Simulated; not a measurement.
**An input for CaSiO3**

```yaml
crystal:
  lattice:
    - [6.740481, 0.0, 0.0]
    - [1.66342, 6.579009, 0.0]
    - [1.039006, 3.17308, 8.800012]
  atoms:
    - { symbol: Ca, position: [0.922222, 0.583986, 0.662913] }
    - { symbol: Ca, position: [0.077778, 0.416014, 0.337087] }
    - { symbol: Ca, position: [0.588451, 0.238256, 0.650809] }
    - { symbol: Ca, position: [0.411549, 0.761744, 0.349191] }
    - { symbol: Ca, position: [0.76349, 0.74315, 0.000411] }
    - { symbol: Ca, position: [0.23651, 0.25685, 0.999589] }
    - { symbol: Si, position: [0.038617, 0.024015, 0.700398] }
    - { symbol: Si, position: [0.961383, 0.975985, 0.299602] }
    - { symbol: Si, position: [0.270039, 0.772079, 0.984043] }
    - { symbol: Si, position: [0.729961, 0.227921, 0.015957] }
    - { symbol: Si, position: [0.387103, 0.665129, 0.705455] }
    - { symbol: Si, position: [0.612897, 0.334871, 0.294545] }
    - { symbol: O, position: [0.23789, 0.905499, 0.613863] }
    - { symbol: O, position: [0.76211, 0.094501, 0.386137] }
    - { symbol: O, position: [0.953039, 0.273159, 0.598326] }
    - { symbol: O, position: [0.046961, 0.726841, 0.401674] }
    - { symbol: O, position: [0.855944, 0.892575, 0.737323] }
    - { symbol: O, position: [0.144056, 0.107425, 0.262677] }
    - { symbol: O, position: [0.134238, 0.004282, 0.8635] }
    - { symbol: O, position: [0.865762, 0.995718, 0.1365] }
    - { symbol: O, position: [0.612107, 0.159437, 0.907308] }
    - { symbol: O, position: [0.387893, 0.840563, 0.092692] }
    - { symbol: O, position: [0.871057, 0.401683, 0.938778] }
    - { symbol: O, position: [0.128943, 0.598317, 0.061222] }
    - { symbol: O, position: [0.736006, 0.5259, 0.257657] }
    - { symbol: O, position: [0.263994, 0.4741, 0.742343] }
    - { symbol: O, position: [0.418663, 0.37781, 0.406206] }
    - { symbol: O, position: [0.581337, 0.62219, 0.593794] }
    - { symbol: O, position: [0.54979, 0.309916, 0.136211] }
    - { symbol: O, position: [0.45021, 0.690084, 0.863789] }
kpoints:
  mp_grid: { grid: [3, 3, 2] }
scf:
  occupations: { method: fermi_dirac, width: 0.02 }
  max_iter: 75
hamiltonian:
  xc: pbe
  pseudopotentials: { kind: paw }
output:
  forces: true
  stress: true
  populations: true
  efg:
    quadrupole_moments_barn: { Ca: -0.0408, O: -0.02558 }
    contact_densities: true
basis:
  ecutwfc: "40 Ry/bohr"
```

```sh
dft run input.yaml --threads 1 --pin off --max-ram 3072MiB --backend cpu --events-out ev --progress --plain --runs-dir out
```

Question: What happens when this input is run?

Answer: The input was rejected before any iteration. The input holds a cutoff in the wrong unit. The program says:

```
Error: YAML parse error: error: line 53 column 12: unknown unit factor `Ry/bohr`
  --> <input>:53:12
   |
51 |     contact_densities: true
52 | basis:
53 |   ecutwfc: "40 Ry/bohr"
   |            ^ unknown unit factor `Ry/bohr`
```

Against a sound input the change was `basis.ecutwfc`: not typed → 40 Ry/bohr; `scf.max_iter`: not typed → 75.

With the sound settings the run converges and gives V_zz (10²¹ V/m²) Ca1 2.08 (η 0.68), Ca3 3.83 (η 0.99), Ca5 3.38 (η 0.69), Si7 3.08 (η 0.63), Si9 -4.18 (η 0.95), Si11 2.95 (η 0.39), among others; a site carries the number of its first atom in the input.
